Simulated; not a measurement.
A plane-wave DFT run (scalar-relativistic PAW potentials unless the input names others): input and command.

```yaml
crystal:
  lattice:
    - [-3.9328691039, -7.8657382078, -3.9328691039]
    - [3.9328691039, -3.9328691039, -7.8657382078]
    - [3.9328691039, -7.8657382078, 3.9328691039]
  atoms:
    - { symbol: K, position: [0.5848348461, 0.3247556984, 0.2468414986] }
    - { symbol: K, position: [0.4906963512, 0.018607243, 0.4999999812] }
    - { symbol: K, position: [0.4044832242, 0.6666666667, 0.7622909912] }
    - { symbol: K, position: [0.332607614, 0.3347847686, -1.661e-07] }
    - { symbol: K, position: [0.2429238778, 0.008577635, 0.2468414986] }
    - { symbol: K, position: [0.1666667255, 0.6666666667, 0.5000001473] }
    - { symbol: K, position: [1.0007257159, -0.0014514353, -1.661e-07] }
    - { symbol: K, position: [0.9288499829, 0.6666666667, 0.2377088519] }
    - { symbol: K, position: [0.666666734, 0.6666666667, 9.6e-09] }
    - { symbol: K, position: [0.0904097534, 0.3247551606, 0.7531586864] }
    - { symbol: K, position: [0.8426369276, 0.3147260903, 0.4999999812] }
    - { symbol: K, position: [0.7484982473, 0.0085781728, 0.7531586864] }
    - { symbol: Br, position: [0.4608648787, 0.3470796966, 0.6165661343] }
    - { symbol: Br, position: [0.3867392324, 0.9953309561, 0.8665659435] }
    - { symbol: Br, position: [0.3019459917, 0.6666666667, 0.1314450079] }
    - { symbol: Br, position: [0.1920553457, 0.3470798876, 0.3834340565] }
    - { symbol: Br, position: [0.1412779086, 0.9862536367, 0.6165661343] }
    - { symbol: Br, position: [0.9465942972, 0.3380019517, 0.1334338657] }
    - { symbol: Br, position: [0.8724685667, 0.9862534457, 0.3834340565] }
    - { symbol: Br, position: [0.6179295822, 0.9953313816, 0.1334338657] }
    - { symbol: Br, position: [0.0313877874, 0.6666666667, 0.8685552171] }
    - { symbol: Br, position: [0.6666662209, 0.6666666667, 0.4999997749] }
    - { symbol: Br, position: [0.7154035219, 0.3380023772, 0.8665659435] }
total_charge: -4
basis:
  ecutwfc: 420
kpoints:
  mp_grid: { grid: [4, 4, 2] }
hamiltonian:
  xc: pbesol
scf:
  occupations: { method: gaussian, width: 0.05 }
  max_iter: 50
output:
  forces: true
  eigenvalues: true
  stress: true
```

```bash
dft run input.yaml --threads 4 --pin off --max-ram 9216MiB --backend cpu --events-out ev --progress --plain --runs-dir out
```

Abridged log:
```
Warning: the atoms were moved onto the symmetric positions of the space group found under crystal.symmetry.tolerance 1.0e-5 (fractional; ...
Pseudopotentials: kind: paw
Pseudopotential: K, paw, valence charge 9, recommended cutoff 420 eV (normal)
Pseudopotential: Br, paw, valence charge 7, recommended cutoff 420 eV (normal)
Functional definition: PBEsol
Crystal: 23 atoms, lattice volume = 729.978 Å³
Basis set: ecut = 420 eV, 14283 PW (Γ), exchange–correlation on 144×144×144 points (8 copies of the dense FFT grid, shifted against one another)
Bands: 118, of which v1, the nominal top of the filled ones, is band 95 counted from 1 (94 counted from 0)
Symmetry: 4 space group operations
Space group: C2/m (ITA 12), of the structure as read, at distance tolerance 9.0e-5 Å
k-points: 14 of 32
Initial density: superposition of atomic densities (neutral atoms scaled as one to the charged cell's electrons: chi_scale 0, normalization atom), corrected by the library's trained network
Initial wavefunctions: pseudopotential atomic-orbital guess
Functional: x = pbesol(κ = 0.804, μ = 0.12345679), c = pbesol(β = 0.046)
SCF iter   1: F=—  HF=-48302.765237 eV  |F-HF|=—  |Δ(HF+E_count)|=         —  Δρ=2.47e-2  dr2=1.08e1  ethr=1.77e-3  ⟨swp⟩=12.9  Hψ=10571  notcnv=0  defer=4
SCF iter   2: F=—  HF=-48300.606303 eV  |F-HF|=—  |Δ(HF+E_count)|=    2.16e0  Δρ=1.75e-2  dr2=2.65e0  ethr=1.77e-3  ⟨swp⟩=3.1  Hψ=3409  notcnv=0  defer=234
SCF iter   3: F=—  HF=-48300.088678 eV  |F-HF|=—  |Δ(HF+E_count)|=   5.18e-1  Δρ=5.25e-3  dr2=1.24e0  ethr=1.40e-3  ⟨swp⟩=2.9  Hψ=2865  notcnv=0  defer=234
SCF iter   4: F=—  HF=-48299.885310 eV  |F-HF|=—  |Δ(HF+E_count)|=   2.03e-1  Δρ=1.24e-3  dr2=3.78e-2  ethr=6.54e-4  ⟨swp⟩=3.3  Hψ=1870  notcnv=0  defer=234
SCF iter   5: F=—  HF=-48299.878250 eV  |F-HF|=—  |Δ(HF+E_count)|=   7.06e-3  Δρ=5.72e-4  dr2=1.25e-2  ethr=2.00e-5  ⟨swp⟩=3.2  Hψ=2749  notcnv=0  defer=230
SCF iter   6: F=—  HF=-48299.875544 eV  |F-HF|=—  |Δ(HF+E_count)|=   2.71e-3  Δρ=1.77e-4  dr2=1.19e-3  ethr=6.63e-6  ⟨swp⟩=2.0  Hψ=1971  notcnv=0  defer=230
SCF iter   7: F=—  HF=-48299.875338 eV  |F-HF|=—  |Δ(HF+E_count)|=   2.06e-4  Δρ=7.47e-5  dr2=2.95e-4  ethr=6.28e-7  ⟨swp⟩=2.7  Hψ=2354  notcnv=0  defer=230
SCF iter   8: F=—  HF=-48299.875292 eV  |F-HF|=—  |Δ(HF+E_count)|=   4.58e-5  Δρ=3.14e-5  dr2=2.49e-5  ethr=1.56e-7  ⟨swp⟩=2.0  Hψ=1671  notcnv=0  defer=230
SCF iter   9: F=—  HF=-48299.875599 eV  |F-HF|=—  |Δ(HF+E_count)|=   3.06e-4  Δρ=1.27e-5  dr2=4.22e-6  ethr=1.32e-8  ⟨swp⟩=2.2  Hψ=2506  notcnv=0  defer=231
SCF iter  10: F=—  HF=-48299.875598 eV  |F-HF|=—  |Δ(HF+E_count)|=   6.04e-7  Δρ=4.20e-6  dr2=4.39e-7  ethr=2.23e-9  ⟨swp⟩=2.0  Hψ=2279  notcnv=0  defer=231
SCF iter  11: F=-48299.875598 eV  HF=-48299.875598 eV  |F-HF|=2.55e-8  |Δ(HF+E_count)|=   4.29e-8  Δρ=1.45e-6  dr2=5.07e-8  ethr=5.29e-11  ⟨swp⟩=16.9  Hψ=9216  notcnv=0
SCF 1 converged in 11 iterations: F = -48299.875598 eV  dr2 = 5.07e-8
SCF converged after 11 iterations
Free energy (F): -48299.875598 eV
Harris-Foulkes:  -48299.875598 eV  (|F-HF|=2.55e-8)
Internal energy: -48299.859236 eV  (E = F + TS)
E sigma→0 (E₀):  -48299.867417 eV
Entropy (-TS):   -0.016362 eV (-0.711 meV/atom)
Fermi energy:    7.680631 eV
--- Forces (eV/Å), atoms counted from 1 ---
  atom   1  K      0.03622148    -0.00254764    -0.10930270
  atom   2  K      0.11935942     0.00000000    -0.11935942
  atom   3  K      0.19007942    -0.02700258     0.19007942
  atom   4  K     -0.02883745     0.00000000     0.02883745
  atom   5  K     -0.10930270    -0.00254764     0.03622148
  atom   6  K      0.00000000     0.00000000     0.00000000
  atom   7  K      0.02883745     0.00000000    -0.02883745
  atom   8  K     -0.19007942     0.02700258    -0.19007942
  atom   9  K      0.00000000     0.00000000     0.00000000
  atom  10  K      0.10930270     0.00254764    -0.03622148
  atom  11  K     -0.11935942     0.00000000     0.11935942
  atom  12  K     -0.03622148     0.00254764     0.10930270
  atom  13  Br    -0.04305318    -0.04836876     0.15593536
  atom  14  Br     0.08689337     0.11097206     0.00649325
  atom  15  Br     0.03851363     0.31011001     0.03851363
  atom  16  Br    -0.15593536     0.04836876     0.04305318
  atom  17  Br     0.15593536    -0.04836876    -0.04305318
  atom  18  Br    -0.08689337    -0.11097206    -0.00649325
  atom  19  Br     0.04305318     0.04836876    -0.15593536
  atom  20  Br    -0.00649325    -0.11097206    -0.08689337
  atom  21  Br    -0.03851363    -0.31011001    -0.03851363
  atom  22  Br     0.00000000     0.00000000     0.00000000
  atom  23  Br     0.00649325     0.11097206     0.08689337
--- Stress (GPa, compression-positive) ---
        0.880317      -0.012400       0.044919
       -0.012400       0.762038      -0.012400
        0.044919      -0.012400       0.880317
  P = ⅓ Tr σ = 0.8409 GPa (8.409 kbar)
```

Find the fault.

The fault is a charge that the system can't hold (total_charge: 1 → -4, the first being the value of the sound run). Setting it back cures it. The run converged all the same, with a total energy on another zero, pressure 0.84 GPa (with the neutralising background of the charged cell), largest force 0.315 eV/Å, no gap on the mesh, so convergence alone doesn't show that an input is right. A reference run from the same start on usual settings converged with pressure 1.01 GPa (with the neutralising background of the charged cell), largest force 0.397 eV/Å, gap on the mesh 3.71 eV.

It took 23 s on 4 threads of Arm Neoverse V2 (shared host), peak memory 2.3 GiB.